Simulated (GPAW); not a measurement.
# CuO (Cccm) in GPAW: equation of state

How stiff is CuO in PBEsol, and what volume does it want? The cell is scaled to several volumes.

All numbers are computed with GPAW 26.7.0; they aren't measurements. Logs are shortened: lines on timing, memory, paths and dates and some standing lists are left out, and cuts for length are marked. The log counts tension as positive stress, the text compression.

## (1) Starting point

It takes space group Cccm (No. 66, orthorhombic). The conventional cell has a = 3.982 Å, b = 4.307 Å, c = 5.156 Å, α = 90.00°, β = 90.00°, γ = 90.00°. Around Cu (site symmetry 2/m) lie 4 O at 1.95 Å. O (site symmetry 222) is surrounded by 4 Cu at 1.95 Å.

Measurements of this composition are mostly on another form, of space group No. 15.

## (2) Equation of state, PBEsol

Contents of run.py:

```python
from ase import Atoms
from ase.eos import EquationOfState
from ase.io import Trajectory
from ase.units import GPa
from ase.parallel import parprint
from gpaw import GPAW, PW, setup_paths

setup_paths.insert(0, '.')

atoms = Atoms(['Cu', 'Cu', 'O', 'O'],
              cell=[[1.990968, -2.15355, 0.0],
                    [1.990968, 2.15355, 0.0],
                    [0.0, 0.0, 5.155928]],
              scaled_positions=[[0.5, 0.0, 0.0],
                                [0.0, 0.5, 0.5],
                                [0.5, 0.5, 0.25],
                                [0.5, 0.5, 0.75]],
              pbc=True)

traj = Trajectory('eos.traj', 'w')
volumes, energies = [], []
for x in [0.94, 0.96, 0.98, 1.0, 1.02, 1.04, 1.06]:
    a = atoms.copy()
    a.set_cell(atoms.cell * x**(1 / 3), scale_atoms=True)
    calc = GPAW(mode=PW(800),
                xc='PBEsol',
                kpts={'size': (9, 9, 5), 'gamma': True},
                occupations={'name': 'fermi-dirac', 'width': 0.05},
                nbands=33,
                convergence={'density': 1e-05, 'energy': 1e-05},
                maxiter=150,
                txt=f'eos-{x:.2f}.txt')
    a.calc = calc
    energies.append(a.get_potential_energy(force_consistent=True))
    volumes.append(a.get_volume())
    p = -a.get_stress()[:3].mean() / GPa
    calc.write(f'eos-{x:.2f}.gpw')
    traj.write(a)
    parprint(f'{x:.2f} {volumes[-1]:10.4f} A^3 {energies[-1]:14.6f} eV {p:9.3f} GPa', flush=True)

v0, e0, B = EquationOfState(volumes, energies, eos='birchmurnaghan').fit()
parprint(f'V0 = {v0:.4f} A^3, E0 = {e0:.6f} eV, B0 = {B / GPa:.2f} GPa')
```

Potentials or basis: PAW data sets generated in the run's folder for this functional, pw.

Started as:

```bash
$ gpaw-setup -f PBEsol Cu O
$ OMP_NUM_THREADS=1 mpirun -n 4 gpaw python run.py
```

What it wrote:

```text
__  _  _
 | _ |_)|_||  |
 |__||  | ||/\| - 26.7.0

Input parameters:
  mode=PW(ecut=800.0),
  convergence={'density': 1e-05, 'energy': 1e-05},
  kpts=MonkhorstPack(size=(9, 9, 5), gamma=True),
  maxiter=150,
  nbands=33,
  occupations=Occupations(name='fermi-dirac', width=0.05),
  xc=XC(name='PBEsol')

Diagonalizing LCAO Hamiltonian
Converting LCAO to pw mode

         CO

          O

       Cu

Atoms  # Å, Bohr magnetons
|   | symbol |        x |         y |        z |    initial magnetic moments |
|---|--------|----------|-----------|----------|-----------------------------|
| 0 |     Cu | 0.975162 | -1.054794 | 0.000000 | ( 0.0000,  0.0000,  0.0000) |
| 1 |     Cu | 0.975162 |  1.054794 | 2.525338 | ( 0.0000,  0.0000,  0.0000) |
| 2 |      O | 1.950325 | -0.000000 | 1.262669 | ( 0.0000,  0.0000,  0.0000) |
| 3 |      O | 1.950325 | -0.000000 | 3.788007 | ( 0.0000,  0.0000,  0.0000) |

Unit cell  # Å
| periodic |        x |         y |        z |  lengths |    angles |
|----------|----------|-----------|----------|----------|-----------|
|      yes | 1.950325 | -2.109588 | 0.000000 | 2.873000 | 90.000000 |
|      yes | 1.950325 |  2.109588 | 0.000000 | 2.873000 | 90.000000 |
|      yes | 0.000000 |  0.000000 | 5.050675 | 5.050675 | 94.492917 |

Number of symmetries: 4
Symmetry operations  # r_c * U_cc + t_c -> r_c
|   | kind |            matrix            |
|---|------|------------------------------|
| 0 |  E   |  1, 0, 0,  0, 1, 0,  0, 0, 1 |
| 1 |  σ   |  1, 0, 0,  0, 1, 0,  0, 0,-1 |
| 2 |  C2  | -1, 0, 0,  0,-1, 0,  0, 0, 1 |
| 3 |  i   | -1, 0, 0,  0,-1, 0,  0, 0,-1 |

BZ-sampling:
  Number of BZ points: 405
  Number of IBZ points: 123

  Monkhorst-Pack size: [9, 9, 5]
  Monkhorst-Pack shift: [0, 0, 0]

K-points  # in reciprocal-cell coordinates
|     |                                coordinates |     weight |
|-----|--------------------------------------------|------------|
|   0 | (  0.00000000,   0.00000000,   0.00000000) | 0.00246914 |
|   1 | (  0.00000000,   0.00000000,   0.20000000) | 0.00493827 |
|   2 | (  0.00000000,   0.00000000,   0.40000000) | 0.00493827 |
|   3 | (  0.00000000,   0.11111111,   0.00000000) | 0.00493827 |
|   4 | (  0.00000000,   0.11111111,   0.20000000) | 0.00987654 |
|   5 | (  0.00000000,   0.11111111,   0.40000000) | 0.00987654 |
|   6 | (  0.00000000,   0.22222222,   0.00000000) | 0.00493827 |
|   7 | (  0.00000000,   0.22222222,   0.20000000) | 0.00987654 |
|   8 | (  0.00000000,   0.22222222,   0.40000000) | 0.00987654 |
|   9 | (  0.00000000,   0.33333333,   0.00000000) | 0.00493827 |
| ... |                                            |            |
| 122 | (  0.44444444,   0.44444444,   0.40000000) | 0.00987654 |

Plane wave coefficients: 2159
Cutoff: 800.0 eV

Spin-components: 1 (collinear spins)
Bands:           33
Projectors:      22
Spin-degeneracy: 2
Datatype:        complex128

Parallelization:
  kpt:    4
  domain: 1
  band:   1

Density:
  Valence electrons: 34.0
  Components: 1
  Grid points: [20 20 35]
  Charge: 0.0  # |e|

Potential:
  Grid points: [20 20 35]

species:
  Cu:
    name:    Copper
    Z:       29.0
    valence: 11
    core:    18
    charge:  0.0  # [|e|]
    compensation charges:
      type: gauss
      rc: 0.33  # [Å]
      lmax: 2
    cutoffs:
      filter: 2.06  # [Å]
      core: 2.43  # [Å]
    projectors
    | kind |    occ | energy [eV] | rcut [Å] |
    |------|--------|-------------|----------|
    |   4s |  1.000 |      -4.607 |    1.164 |
    |   4p |  0.000 |      -0.637 |    1.164 |
    |   3d | 10.000 |      -5.060 |    1.058 |
    |    s |        |      22.604 |    1.164 |
    |    p |        |      26.574 |    1.164 |
    |    d |        |      22.151 |    1.058 |

    Using partial waves for Cu as LCAO basis

  O:
    name:    Oxygen
    Z:       8.0
    valence: 6
    core:    2
    charge:  0.0  # [|e|]
    compensation charges:
      type: gauss
      rc: 0.21  # [Å]
      lmax: 2
    cutoffs:
      filter: 1.17  # [Å]
      core: 0.83  # [Å]
    projectors
    | kind |    occ | energy [eV] | rcut [Å] |
    |------|--------|-------------|----------|
    |   2s |  2.000 |     -23.808 |    0.688 |
    |   2p |  4.000 |      -8.972 |    0.598 |
    |    s |        |       3.404 |    0.688 |
    |    p |        |      18.239 |    0.598 |
    |    d |        |       0.000 |    0.619 |

    Using partial waves for O as LCAO basis

Reference energy: -94036.894853  # eV

eigensolver:
  PPCG
  Converge bands: occupied
  niter=2

density mixing:
  MSR1-Mixer
  Pratt-step length: 0.05
  Maximum mixing coefficient: 0.75
  Old densities: 10
  SVD Regularization: 0.005
  Good broyden scale: 1.0
  Trust region scale: 1.0
  Backstep threshold: 4.0
  History deletion threshold: 6.0
  Fourier metric: weight=20.0, sigma=0.015

occupation numbers:
  Fermi-Dirac:
    width: 0.0500  # eV

poisson solver:
  ecut: 6400.0  # eV

xc functional:
  name: PBEsol with 2 nearest neighbor stencil

convergence criteria:
- Maximum integral of absolute [dens]ity change: 1e-05 electrons / valence electron
- Maximum [total energy] change in last 3 cyles: 1e-05 eV / valence electron
- Maximum integral of absolute [eigenst]ate change: 4e-08 eV^2 / valence electron
maximum number of iterations: 150

SCF iterations
|iter     | |      energy | eigst |  dens |
|---------|-|-------------|-------|-------|
|iter:   1| |  -27.709245 | +0.24 |       |
|iter:   2| |  -25.170797 | -1.80 | -0.89 |
|iter:   3| |  -21.690415 | -1.22 | -0.99 |
|iter:   4| |  -21.644500 | -3.51 | -1.63 |
|iter:   5| |  -21.697694 | -2.97 | -1.78 |
|iter:   6| |  -21.611555 | -3.24 | -1.77 |
|iter:   7| |  -21.608674 | -4.27 | -2.40 |
|iter:   8| |  -21.608631 | -6.16 | -2.98 |
|iter:   9| |  -21.608632c| -6.00 | -3.21 |
|iter:  10| |  -21.608633c| -7.99c| -4.32 |
|iter:  11| |  -21.608633c| -8.34c| -4.58 |
|iter:  12| |  -21.608633c| -9.02c| -5.39c|

Converged in 12 steps
Energy contributions relative to reference atoms: (reference = -94036.894853)

Energy contributions:
  Kinetic:          -1.487259
  Coulomb:          -4.329902
  Zero:              0.659595
  External:          0.000000
  Xc:              -16.441654
  Entropy:          -0.018827
  Spinorbit:         0.000000
  ----------------------------
  Free energy:     -21.618046
  Extrapolated:    -21.608633

dipole moment: (-8.523050, -0.000000, -11.035896)  # |e|*Ang

Fermi level: 6.337
Eigenvalues  # (at kpt = [0.000, 0.000, 0.000])
| band index |      eig [eV] | occ [0-2] |
|------------|---------------|-----------|
|          0 |       -13.943 |     2.000 |
|        ... |               |           |
|          8 |         2.747 |     2.000 |
|          9 |         3.085 |     2.000 |
|         10 |         3.617 |     2.000 |
|         11 |         3.719 |     2.000 |
|         12 |         3.772 |     2.000 |
|         13 |         3.790 |     2.000 |
[... 8 lines left out ...]
|         22 |        21.135 |     0.000 |
|         23 |        21.252 |     0.000 |
|        ... |               |           |
|         32 |        31.353 |     0.000 |

No gap
No difference between direct/indirect transitions

Stress tensor  # eV/Ang^3
|         x |         y |         z |
|-----------|-----------|-----------|
| -0.040898 |  0.000000 |  0.000000 |
|  0.000000 | -0.039636 |  0.000000 |
|  0.000000 |  0.000000 | -0.061295 |

# Writing to eos-0.94.gpw (mode='')
```

Wall time 4.1 min (4 MPI ranks of Arm Neoverse V2, shared host); peak memory 0.42 GiB.

What came out:

```
Equilibrium volume                        : 10.85 Å³/atom
Bulk modulus at fixed shape and positions : 171 GPa
Pressure derivative of the bulk modulus   : 4.7
```

Energy against volume, from the lowest point:
```
volume (Å³/atom)  energy (meV/atom)
          10.390              11.46
          10.611               3.02
          10.832               0.00
          11.053               1.88
          11.274               8.08
          11.496              18.15
          11.717              31.66
```

Caveat: with this Cu data set, volumes or pressures lay over 1.5 % or 2 GPa off other programs in two to four cells of ten; the cell was scaled at fixed shape and fractional positions, which overstates the stiffness of a crystal with free parameters, most of all of layers and chains; the run has no spin polarisation.
